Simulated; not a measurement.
## Relaxation of LiAg

All numbers below come from an electronic-structure code, DFT PBE, scalar-relativistic, plane waves, PAW. Run with 420 eV cutoff, 14×14×14 k-mesh, Gaussian smearing of 0.10 eV, no spin polarisation.

What was changed: biaxial strain in the a-b plane, c and atoms relaxed: +3.0 %.

Input:

```yaml
crystal:
  lattice:
    - [3.274936017, 0.0, 0.0]
    - [0.0, 3.274936017, 0.0]
    - [0.0, 0.0, 3.1223176395]
  atoms:
    - { symbol: Li, position: [0.5, 0.5, 0.5] }
    - { symbol: Ag, position: [0.0, 0.0, 0.0] }
basis:
  ecutwfc: 420
kpoints:
  mp_grid: { grid: [14, 14, 14] }
hamiltonian:
  xc: pbe
scf:
  occupations: { method: gaussian, width: 0.1 }
output:
  forces: true
  stress: true
  eigenvalues: true
relax:
  adjacent_minimum: "off"
  f_tol: 0.008
  max_steps: 40
  cell: { stress_tol: 0.015, fix: [a, b, gamma] }
```

F is the free energy. Steps run on the plane waves of an earlier cell, but the last one, and at times one on the way, on a freshly chosen basis, so a repeated geometry can differ a little in energy. The held parts of the cell keep their stress, so P needn't end at zero.

Steps:

```tsv
step	F − F(1) (eV)	largest force component (eV/Å)	V (Å³/atom)	P (GPa)
1	0.0000	0.000	16.744	-1.58
2	-0.0060	0.000	16.344	-0.65
3	-0.0064	0.000	16.210	-0.30
4	-0.0064	0.000	16.237	-0.37
5	-0.0061	0.000	16.237	-0.37
```

Relaxed structure:

```yaml
crystal:
  lattice:
    - [3.27494, 0.00000, 0.00000]
    - [0.00000, 3.27494, 0.00000]
    - [0.00000, 0.00000, 3.02783]
  atoms:
    - { symbol: Li, position: [0.50000, 0.50000, 0.50000] }
    - { symbol: Ag, position: [0.00000, 0.00000, 0.00000] }
```

The structure is tetragonal, space group P4/mmm (No. 123). Conventional cell: a = 3.275 Å, b = 3.275 Å, c = 3.028 Å, α = 90.00°, β = 90.00°, γ = 90.00°. Li (site symmetry 4/mmm) is surrounded by 8 Ag at 2.77 Å and 2 Li at 3.03 Å. Around Ag (site symmetry 4/mmm) lie 8 Li at 2.77 Å and 2 Ag at 3.03 Å.

The run converged. The run took roughly 60 core-seconds.